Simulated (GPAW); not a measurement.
# Cr (P6_3/mmc) in GPAW: a series of runs

Aim: see how the results for Cr move with the level of theory and the settings. Levels: PBEsol, LDA. Tasks: band structure, equation of state.

All numbers are computed with GPAW 26.7.0; they aren't measurements. Logs are shortened: lines on timing, memory, paths and dates and some standing lists are left out, and cuts for length are marked. The log counts tension as positive stress, the text compression.

**1. Starting point**

Symmetry: P6_3/mmc, No. 194, hexagonal system. The conventional cell has a = 2.714 Å, b = 2.714 Å, c = 4.410 Å, α = 90.00°, β = 90.00°, γ = 120.00°. Cr (site symmetry -6m2) is surrounded by 12 Cr at 2.71 Å.

This isn't the form of Cr at room conditions, which is bcc.

**2. Band structure, PBEsol, collinear spin, ferromagnetic start**

Contents of run.py:

```python
from ase import Atoms
from ase.dft.bandgap import bandgap
from ase.io import write
from ase.units import GPa
from gpaw import GPAW, PW, setup_paths

setup_paths.insert(0, '.')

atoms = Atoms(['Cr', 'Cr'],
              cell=[[2.714, 0.0, 0.0],
                    [-1.357, 2.3503929459, 0.0],
                    [0.0, 0.0, 4.41]],
              scaled_positions=[[0.6666666667, 0.3333333333, 0.75],
                                [0.3333333333, 0.6666666667, 0.25]],
              pbc=True)
atoms.set_initial_magnetic_moments([3.0, 3.0])

calc = GPAW(mode=PW(600),
            xc='PBEsol',
            kpts={'size': (9, 9, 5), 'gamma': True},
            occupations={'name': 'fermi-dirac', 'width': 0.05},
            nbands=17,
            convergence={'density': 1e-05, 'energy': 1e-05},
            maxiter=150,
            txt='gpaw.txt')
atoms.calc = calc
energy = atoms.get_potential_energy()
forces = atoms.get_forces()
stress = atoms.get_stress()
calc.write('gs.gpw')
write('result.traj', atoms)
print(f'Energy: {energy:.6f} eV')
print('Forces (eV/A):')
print(forces.round(4))
print('Stress (GPa):', (stress / GPa).round(3))
print('Moments:', calc.get_magnetic_moments().round(3))
print('Fermi level:', round(calc.get_fermi_level(), 4), 'eV')
print(f'Gap: {bandgap(calc)[0]:.4f} eV, direct: {bandgap(calc, direct=True)[0]:.4f} eV')

path = atoms.cell.bandpath('GMKGALHA,LM,KH', npoints=80, eps=1e-4)
bs_calc = calc.fixed_density(kpts=path, symmetry='off', nbands=26,
                             convergence={'bands': 'CBM+6.0', 'eigenstates': 1e-6}, txt='bands.txt')
bs = bs_calc.band_structure()
bs.write('bs.json')
print(f'Gap on the path: {bandgap(bs_calc)[0]:.4f} eV')
```

Potentials or basis: PAW data sets generated in the run's folder for this functional, pw.

On the command line:

```console
gpaw-setup -f PBEsol Cr
OMP_NUM_THREADS=1 python run.py
```

gpaw.txt:

```text
__  _  _
 | _ |_)|_||  |
 |__||  | ||/\| - 26.7.0

Input parameters:
  mode=PW(ecut=600.0),
  convergence={'density': 1e-05, 'energy': 1e-05},
  kpts=MonkhorstPack(size=(9, 9, 5), gamma=True),
  maxiter=150,
  nbands=17,
  occupations=Occupations(name='fermi-dirac', width=0.05),
  xc=XC(name='PBEsol')

Diagonalizing LCAO Hamiltonian
Converting LCAO to pw mode

          Cr

        Cr

Atoms  # Å, Bohr magnetons
|   | symbol |         x |        y |        z |    initial magnetic moments |
|---|--------|-----------|----------|----------|-----------------------------|
| 0 |     Cr |  1.357000 | 0.783464 | 3.307500 | ( 0.0000,  0.0000,  3.0000) |
| 1 |     Cr | -0.000000 | 1.566929 | 1.102500 | ( 0.0000,  0.0000,  3.0000) |

Unit cell  # Å
| periodic |         x |        y |        z |  lengths |     angles |
|----------|-----------|----------|----------|----------|------------|
|      yes |  2.714000 | 0.000000 | 0.000000 | 2.714000 |  90.000000 |
|      yes | -1.357000 | 2.350393 | 0.000000 | 2.714000 |  90.000000 |
|      yes |  0.000000 | 0.000000 | 4.410000 | 4.410000 | 120.000000 |

Number of symmetries: 12
Symmetry operations  # r_c * U_cc + t_c -> r_c
|    | kind |            matrix            |
|----|------|------------------------------|
|  0 |  σ   |  1, 1, 0,  0,-1, 0,  0, 0, 1 |
|  1 |  S6  |  1, 1, 0, -1, 0, 0,  0, 0,-1 |
|  2 |  E   |  1, 0, 0,  0, 1, 0,  0, 0, 1 |
|  3 |  C2  |  1, 0, 0, -1,-1, 0,  0, 0,-1 |
|  4 |  C2  |  0, 1, 0,  1, 0, 0,  0, 0,-1 |
|  5 |  C3  |  0, 1, 0, -1,-1, 0,  0, 0, 1 |
|  6 |  S6  |  0,-1, 0,  1, 1, 0,  0, 0,-1 |
|  7 |  σ   |  0,-1, 0, -1, 0, 0,  0, 0, 1 |
|  8 |  σ   | -1, 0, 0,  1, 1, 0,  0, 0, 1 |
|  9 |  i   | -1, 0, 0,  0,-1, 0,  0, 0,-1 |
| 10 |  C3  | -1,-1, 0,  1, 0, 0,  0, 0, 1 |
| 11 |  C2  | -1,-1, 0,  0, 1, 0,  0, 0,-1 |

BZ-sampling:
  Number of BZ points: 405
  Number of IBZ points: 50

  Monkhorst-Pack size: [9, 9, 5]
  Monkhorst-Pack shift: [0, 0, 0]

K-points  # in reciprocal-cell coordinates
|     |                                coordinates |     weight |
|-----|--------------------------------------------|------------|
|   0 | (  0.00000000,   0.00000000,   0.00000000) | 0.00246914 |
|   1 | (  0.00000000,   0.00000000,   0.20000000) | 0.00493827 |
|   2 | (  0.00000000,   0.00000000,   0.40000000) | 0.00493827 |
|   3 | (  0.11111111,   0.00000000,  -0.40000000) | 0.01481481 |
|   4 | (  0.11111111,   0.00000000,  -0.20000000) | 0.01481481 |
|   5 | (  0.11111111,   0.00000000,   0.00000000) | 0.01481481 |
|   6 | (  0.11111111,   0.00000000,   0.20000000) | 0.01481481 |
|   7 | (  0.11111111,   0.00000000,   0.40000000) | 0.01481481 |
|   8 | (  0.22222222,  -0.11111111,   0.00000000) | 0.01481481 |
|   9 | (  0.22222222,  -0.11111111,   0.20000000) | 0.02962963 |
| ... |                                            |            |
|  49 | (  0.44444444,   0.44444444,   0.40000000) | 0.02962963 |

Plane wave coefficients: 966
Cutoff: 600.0 eV

Spin-components: 2 (collinear spins)
Bands:           17
Projectors:      12
Spin-degeneracy: 1
Datatype:        complex128

Parallelization:
  kpt:    1
  domain: 1
  band:   1

Density:
  Valence electrons: 12.0
  Components: 2
  Grid points: [16 16 25]
  Charge: 0.0  # |e|

Potential:
  Grid points: [16 16 25]

species:
  Cr:
    name:    Chromium
    Z:       24.0
    valence: 6
    core:    18
    charge:  0.0  # [|e|]
    compensation charges:
      type: gauss
      rc: 0.35  # [Å]
      lmax: 2
    cutoffs:
      filter: 2.14  # [Å]
      core: 3.04  # [Å]
    projectors
    | kind |    occ | energy [eV] | rcut [Å] |
    |------|--------|-------------|----------|
    |   4s |  1.000 |      -4.015 |    1.164 |
    |   4p |  0.000 |      -0.955 |    1.217 |
    |   3d |  5.000 |      -2.928 |    1.111 |
    |    s |        |      23.196 |    1.164 |
    |    p |        |      26.257 |    1.217 |
    |    d |        |      24.283 |    1.111 |

    Using partial waves for Cr as LCAO basis

Reference energy: -57106.248222  # eV

eigensolver:
  PPCG
  Converge bands: occupied
  niter=2

density mixing:
  MSR1-Mixer
  Pratt-step length: 0.05
  Maximum mixing coefficient: 0.75
  Old densities: 10
  SVD Regularization: 0.005
  Good broyden scale: 1.0
  Trust region scale: 1.0
  Backstep threshold: 4.0
  History deletion threshold: 6.0
  Fourier metric: weight=20.0, sigma=0.015

occupation numbers:
  Fermi-Dirac:
    width: 0.0500  # eV

poisson solver:
  ecut: 4800.0  # eV

xc functional:
  name: PBEsol with 2 nearest neighbor stencil

convergence criteria:
- Maximum integral of absolute [dens]ity change: 1e-05 electrons / valence electron
- Maximum [total energy] change in last 3 cyles: 1e-05 eV / valence electron
- Maximum integral of absolute [eigenst]ate change: 4e-08 eV^2 / valence electron
maximum number of iterations: 150

SCF iterations
|iter     | |      energy | eigst |  dens |  magmom |
|---------|-|-------------|-------|-------|---------|
|iter:   1| |  -18.061525 | -0.16 |       |  +5.9958|
|iter:   2| |  -18.094453 | -1.84 | -0.64 |  +5.8964|
|iter:   3| |  -18.453248 | -1.68 | -0.66 |  +4.5948|
|iter:   4| |  -18.562732 | -2.16 | -1.02 |  +3.5735|
|iter:   5| |  -18.594514 | -2.68 | -1.40 |  +2.7673|
|iter:   6| |  -18.486728 | -1.58 | -1.52 |  -1.8691|
|iter:   7| |  -18.623654 | -1.34 | -0.94 |  -1.4022|
|iter:   8| |  -18.600764 | -2.17 | -1.21 |  -0.8490|
|iter:   9| |  -18.614875 | -2.45 | -1.62 |  -1.5839|
|iter:  10| |  -18.624585 | -2.35 | -1.60 |  -2.2718|
|iter:  11| |  -18.628275 | -3.48 | -1.80 |  -1.7483|
|iter:  12| |  -18.628435 | -4.19 | -2.24 |  -1.7458|
|iter:  13| |  -18.628806 | -4.03 | -2.55 |  -1.8666|
|iter:  14| |  -18.628833 | -5.02 | -2.78 |  -1.8743|
|iter:  15| |  -18.628789c| -5.33 | -3.27 |  -1.8503|
|iter:  16| |  -18.628821c| -5.97 | -3.46 |  -1.8653|
|iter:  17| |  -18.628829c| -6.89 | -4.14 |  -1.8692|
|iter:  18| |  -18.628830c| -7.67c| -4.76 |  -1.8694|
|iter:  19| |  -18.628830c| -8.04c| -5.07c|  -1.8695|

Converged in 19 steps
Energy contributions relative to reference atoms: (reference = -57106.248222)

Energy contributions:
  Kinetic:         -51.351726
  Coulomb:          36.364271
  Zero:              0.349368
  External:          0.000000
  Xc:               -3.972339
  Entropy:          -0.036807
  Spinorbit:         0.000000
  ----------------------------
  Free energy:     -18.647233
  Extrapolated:    -18.628830

dipole moment: (0.000015, 0.000026, 0.000048)  # |e|*Ang

Total magnetic moment: (0.000000, 0.000000, -1.869495)

Local magnetic moments
|        x |        y |         z |
|----------|----------|-----------|
| 0.000000 | 0.000000 | -0.825358 |  # Cr   0
| 0.000000 | 0.000000 | -0.825358 |  # Cr   1

Fermi level: 8.361
Eigenvalues  # (at kpt = [0.000, 0.000, 0.000])
| band index |      eig [eV] | occ [0-1] |      eig [eV] | occ [0-1] |
|------------|---------------|-----------|---------------|-----------|
|          0 |         1.615 |     1.000 |         1.276 |     1.000 |
|          1 |         5.359 |     1.000 |         4.845 |     1.000 |
|          2 |         8.392 |     0.349 |         7.675 |     1.000 |
|          3 |         8.466 |     0.111 |         7.675 |     1.000 |
|          4 |         8.466 |     0.110 |         7.728 |     1.000 |
|          5 |         8.845 |     0.000 |         8.036 |     0.999 |
|          6 |         8.845 |     0.000 |         8.036 |     0.999 |
|          7 |         9.119 |     0.000 |         8.474 |     0.094 |
|          8 |         9.330 |     0.000 |         8.474 |     0.094 |
|          9 |         9.330 |     0.000 |         8.817 |     0.000 |
|         10 |        10.586 |     0.000 |         9.697 |     0.000 |
|         11 |        10.586 |     0.000 |         9.697 |     0.000 |
|        ... |               |           |               |           |
|         16 |        20.803 |     0.000 |        20.233 |     0.000 |

No gap
No difference between direct/indirect transitions

Forces  # eV/Ang
|        x |       y |        z |
|----------|---------|----------|
|  0.00000 | 0.00000 |  0.00001 |  # Cr   0
| -0.00000 | 0.00000 | -0.00001 |  # Cr   1

Stress tensor  # eV/Ang^3
|         x |         y |        z |
|-----------|-----------|----------|
|  0.204094 | -0.000000 | 0.000000 |
| -0.000000 |  0.204094 | 0.000000 |
|  0.000000 |  0.000000 | 0.184225 |

# Writing to gs.gpw (mode='')
```

It took 84 s on 1 thread of Intel Xeon Platinum 8259CL at 2.50GHz (Skylake/Cascade Lake), shared host; peak memory 0.26 GiB.

Results:

| Quantity | Value |
| --- | --- |
| Free energy | -18.6472 eV |
| Pressure | -31.6 GPa |
| Band gap along the path | none (metal or under the smearing width) |
| Net moment | -1.87 μB per cell |
| Site moments | Cr -0.83 μB |

Stress tensor (GPa, compression positive):
```
-32.70   0.00   0.00
  0.00 -32.70   0.00
  0.00   0.00 -29.52
```

Levels at the corners of the path, in eV from the Fermi level:
Spin up:
```csv
point,band 1,band 2,band 3,band 4,band 5,band 6,band 7,band 8,band 9,band 10
Γ,-6.75,-3.00,0.03,0.10,0.10,0.48,0.48,0.76,0.97,0.97
M,-2.63,-2.48,-2.17,-0.69,-0.02,0.04,0.43,2.37,2.50,2.54
K,-1.95,-1.70,-1.70,-1.51,-0.29,-0.29,0.75,2.02,2.02,2.22
Γ,-6.75,-3.00,0.03,0.10,0.10,0.48,0.48,0.76,0.97,0.97
A,-4.78,-4.78,-0.52,-0.52,0.05,0.05,0.05,0.05,1.87,1.87
L,-2.80,-2.80,-1.33,-1.33,1.06,1.06,1.24,1.24,2.47,2.47
H,-1.49,-1.49,-1.44,-1.44,-0.64,-0.64,0.90,0.90,2.22,2.22
A,-4.78,-4.78,-0.52,-0.52,0.05,0.05,0.05,0.05,1.87,1.87
L,-2.80,-2.80,-1.33,-1.33,1.06,1.06,1.24,1.24,2.47,2.47
M,-2.63,-2.48,-2.17,-0.69,-0.02,0.04,0.43,2.37,2.50,2.54
K,-1.95,-1.70,-1.70,-1.51,-0.29,-0.29,0.75,2.02,2.02,2.22
H,-1.49,-1.49,-1.44,-1.44,-0.64,-0.64,0.90,0.90,2.22,2.22
```
Spin down:
| point | band 3 | band 4 | band 5 | band 6 | band 7 | band 8 | band 9 | band 10 | band 11 | band 12 |
| --- | --- | --- | --- | --- | --- | --- | --- | --- | --- | --- |
| Γ | -0.69 | -0.69 | -0.63 | -0.33 | -0.33 | 0.11 | 0.11 | 0.46 | 1.34 | 1.34 |
| M | -2.83 | -1.12 | -0.83 | -0.71 | -0.25 | 1.50 | 1.60 | 1.67 | 2.92 | 4.49 |
| K | -2.25 | -2.11 | -1.04 | -1.04 | -0.05 | 1.27 | 1.27 | 1.33 | 5.28 | 6.00 |
| Γ | -0.69 | -0.69 | -0.63 | -0.33 | -0.33 | 0.11 | 0.11 | 0.46 | 1.34 | 1.34 |
| A | -1.11 | -1.11 | -0.75 | -0.75 | -0.75 | -0.75 | 0.99 | 0.99 | 0.99 | 0.99 |
| L | -2.00 | -2.00 | 0.22 | 0.22 | 0.72 | 0.72 | 1.60 | 1.60 | 2.52 | 2.52 |
| H | -2.11 | -2.11 | -1.25 | -1.25 | 0.07 | 0.07 | 1.46 | 1.46 | 6.20 | 6.20 |
| A | -1.11 | -1.11 | -0.75 | -0.75 | -0.75 | -0.75 | 0.99 | 0.99 | 0.99 | 0.99 |
| L | -2.00 | -2.00 | 0.22 | 0.22 | 0.72 | 0.72 | 1.60 | 1.60 | 2.52 | 2.52 |
| M | -2.83 | -1.12 | -0.83 | -0.71 | -0.25 | 1.50 | 1.60 | 1.67 | 2.92 | 4.49 |
| K | -2.25 | -2.11 | -1.04 | -1.04 | -0.05 | 1.27 | 1.27 | 1.33 | 5.28 | 6.00 |
| H | -2.11 | -2.11 | -1.25 | -1.25 | 0.07 | 0.07 | 1.46 | 1.46 | 6.20 | 6.20 |

Caveat: the pressure on the cell as given is tens of GPa.

**3. Band structure, LDA, collinear spin, ferromagnetic start**

run.py, as its differences from that of step 2:

```diff
@@ -4,5 +4,3 @@
 from ase.units import GPa
-from gpaw import GPAW, PW, setup_paths
-
-setup_paths.insert(0, '.')
+from gpaw import GPAW, PW
 
@@ -18,3 +16,3 @@
 calc = GPAW(mode=PW(600),
-            xc='PBEsol',
+            xc='LDA',
             kpts={'size': (9, 9, 5), 'gamma': True},
```

Potentials or basis: the program's PAW data sets (release 1.2.1) made for this functional, pw.

On the command line:

```console
OMP_NUM_THREADS=1 python run.py
```

Wall time 75 s (1 thread of Intel Xeon Platinum 8259CL at 2.50GHz (Skylake/Cascade Lake), shared host); peak memory 0.26 GiB.

The run converged. Its results:

```yaml
Free_energy: -19.3232 eV
Pressure: -39.5 GPa
Band_gap_along_the_path: none (metal or under the smearing width)
Net_moment: 0.97 μB per cell
Site_moments: Cr +0.42 μB
```

Stress tensor (GPa, compression positive):
```
-41.69   0.00   0.00
  0.00 -41.69   0.00
  0.00   0.00 -35.23
```

Levels at the corners of the path, in eV from the Fermi level:
Spin up:
```csv
point,band 4,band 5,band 6,band 7,band 8,band 9
Γ,-0.49,-0.48,-0.13,-0.13,0.32,0.32
M,-0.95,-0.63,-0.51,-0.08,1.72,1.82
K,-1.93,-0.85,-0.85,0.16,1.45,1.45
Γ,-0.49,-0.48,-0.13,-0.13,0.32,0.32
A,-0.96,-0.55,-0.55,-0.55,-0.55,1.21
L,-1.83,0.43,0.43,0.90,0.90,1.82
H,-1.94,-1.08,-1.08,0.28,0.28,1.65
A,-0.96,-0.55,-0.55,-0.55,-0.55,1.21
L,-1.83,0.43,0.43,0.90,0.90,1.82
M,-0.95,-0.63,-0.51,-0.08,1.72,1.82
K,-1.93,-0.85,-0.85,0.16,1.45,1.45
H,-1.94,-1.08,-1.08,0.28,0.28,1.65
```
Spin down:
```
point  band 2  band 3  band 4  band 5  band 6  band 7  band 8  band 9  band 10  band 11
    Γ   -3.12   -0.14   -0.12   -0.12    0.26    0.26    0.72    0.72     0.81     1.98
    M   -2.65   -2.34   -0.72   -0.25   -0.16    0.26    2.13    2.25     2.30     3.44
    K   -1.81   -1.81   -1.63   -0.49   -0.49    0.54    1.83    1.83     1.97     5.77
    Γ   -3.12   -0.14   -0.12   -0.12    0.26    0.26    0.72    0.72     0.81     1.98
    A   -4.79   -0.65   -0.65   -0.17   -0.17   -0.17   -0.17    1.62     1.62     1.62
    L   -2.95   -1.50   -1.50    0.82    0.82    1.18    1.18    2.23     2.23     3.02
    H   -1.63   -1.62   -1.62   -0.77   -0.77    0.67    0.67    2.03     2.03     6.42
    A   -4.79   -0.65   -0.65   -0.17   -0.17   -0.17   -0.17    1.62     1.62     1.62
    L   -2.95   -1.50   -1.50    0.82    0.82    1.18    1.18    2.23     2.23     3.02
    M   -2.65   -2.34   -0.72   -0.25   -0.16    0.26    2.13    2.25     2.30     3.44
    K   -1.81   -1.81   -1.63   -0.49   -0.49    0.54    1.83    1.83     1.97     5.77
    H   -1.63   -1.62   -1.62   -0.77   -0.77    0.67    0.67    2.03     2.03     6.42
```

Caveat: the pressure on the cell as given is tens of GPa.

**4. Equation of state, LDA, collinear spin, ferromagnetic start**

Contents of run.py:

```python
from ase import Atoms
from ase.eos import EquationOfState
from ase.io import Trajectory
from ase.units import GPa
from gpaw import GPAW, PW

atoms = Atoms(['Cr', 'Cr'],
              cell=[[2.714, 0.0, 0.0],
                    [-1.357, 2.3503929459, 0.0],
                    [0.0, 0.0, 4.41]],
              scaled_positions=[[0.6666666667, 0.3333333333, 0.75],
                                [0.3333333333, 0.6666666667, 0.25]],
              pbc=True)
atoms.set_initial_magnetic_moments([3.0, 3.0])

traj = Trajectory('eos.traj', 'w')
volumes, energies = [], []
for x in [0.94, 0.96, 0.98, 1.0, 1.02, 1.04, 1.06]:
    a = atoms.copy()
    a.set_cell(atoms.cell * x**(1 / 3), scale_atoms=True)
    calc = GPAW(mode=PW(600),
                xc='LDA',
                kpts={'size': (9, 9, 5), 'gamma': True},
                occupations={'name': 'fermi-dirac', 'width': 0.05},
                nbands=17,
                convergence={'density': 1e-05, 'energy': 1e-05},
                maxiter=150,
                txt=f'eos-{x:.2f}.txt')
    a.calc = calc
    energies.append(a.get_potential_energy(force_consistent=True))
    volumes.append(a.get_volume())
    p = -a.get_stress()[:3].mean() / GPa
    calc.write(f'eos-{x:.2f}.gpw')
    traj.write(a)
    print(f'{x:.2f} {volumes[-1]:10.4f} A^3 {energies[-1]:14.6f} eV {p:9.3f} GPa', flush=True)

v0, e0, B = EquationOfState(volumes, energies, eos='birchmurnaghan').fit()
print(f'V0 = {v0:.4f} A^3, E0 = {e0:.6f} eV, B0 = {B / GPa:.2f} GPa')
```

On the command line:

```console
OMP_NUM_THREADS=1 python run.py
```

Wall time 6.2 min (1 thread of Intel Xeon Platinum 8259CL at 2.50GHz (Skylake/Cascade Lake), shared host); peak memory 0.29 GiB.

Results (log left out):

* Equilibrium volume: outside the volumes run

Energy against volume, from the lowest point:
| volume (Å³/atom) | energy (meV/atom) |
| --- | --- |
| 13.222 | 0.00 |
| 13.503 | 61.07 |
| 13.784 | 125.71 |
| 14.066 | 193.07 |
| 14.347 | 262.37 |
| 14.628 | 332.82 |
| 14.910 | 404.15 |

**5. Overview**

| task | level | potentials or basis | band path | band points | pressure (GPa) | moment (μB) |
| --- | --- | --- | --- | --- | --- | --- |
| band structure | PBEsol | PAW data sets generated in the run's folder for this functional, pw | GMKGALHA,LM,KH | 80 | -31.6 | 1.87 |
| band structure | LDA | the program's PAW data sets (release 1.2.1) made for this functional, pw | GMKGALHA,LM,KH | 80 | -39.5 | 0.97 |
| equation of state | LDA | the program's PAW data sets (release 1.2.1) made for this functional, pw | - | - | - | - |

Alike in all rows: spin collinear, ferromagnetic start; cell as given; k mesh 9 × 9 × 5; cutoff (eV) 600; smearing fermi-dirac 0.05 eV.

Caveats: the pressure on the cell as given is tens of GPa (some runs).

Total energies depend on the potentials used, so only differences within one code and one set of settings carry meaning.
